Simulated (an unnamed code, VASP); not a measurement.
# One calculation of Ta2Si, two programs

```
Ta Si
1.0
    -3.13522    3.04903    2.53351
     3.09348   -3.04354    2.47573
     3.13037    3.03869   -2.52679
Ta Si
4 2
Direct
  0.65506 0.80065 0.51601
  0.82878 0.35081 0.16099
  0.38031 0.16845 0.51098
  0.17597 0.69160 0.84120
  0.26973 0.26048 0.98905
  0.77220 0.78476 0.99776
```

Change from the starting cell: kmesh displaced: [2, 2, 2] Gamma-centred.

Alike in both runs: task single point; functional r2SCAN; k mesh 2 × 2 × 2; occupations gaussian, width 0.1 eV; no spin polarisation.

|  | VASP | unnamed code |
| --- | --- | --- |
| version | VASP 6.6.1 | unnamed code |
| potentials or method | VASP PAW PBE potentials, release 64 (Ta_pv, Si) | scalar-relativistic, plane waves, PAW |
| plane-wave cutoff (eV) | 520 | 500 |
| valence electrons in the cell | 52 | 60 |

|  | VASP | unnamed code | unnamed code less VASP |
| --- | --- | --- | --- |
| gap on the k mesh at the Fermi level (eV) | none | none | - |
| pressure (GPa) | 9.4 | 8.9 | -0.51 |
| largest component of the traceless stress (GPa) | 6.22 | 6.23 | +0.015 |
| rms of the force components (eV/Å) | 1.572 | 1.575 | +0.0030 |

Atom by atom the forces differ by 0.006 eV/Å (rms over components). A gap of «none» marks a metal or a gap that the smearing closes. The two sets of potentials don't hold the same shells in valence.

Caveats: the k mesh is coarse (spacing up to 0.81 Å⁻¹), so the values aren't converged; the PAW data sets were made with another functional, which shifts forces and pressure a little (VASP). The runs have no spin-orbit coupling, so splittings on Ta are missing.

Cost of the runs:

|  | VASP | unnamed code |
| --- | --- | --- |
| wall time | not given | 8.6 s |
| run on | 1 core | 1 thread |
| processor | AMD EPYC 9R14 (Zen 4) | AMD EPYC 7R43 (Zen 3) |
| launch command | `mpirun -np 1 vasp_std > vasp.out` | `dft run input.yaml --threads 1 --pin off --max-ram 2560MiB --backend cpu --events-out ev --progress --plain --runs-dir out` |

Each time is that of a single run on a shared host, so it is rough. A run may also have computed things that aren't shown. The unnamed code was a development build. These times show the scale of the cost.
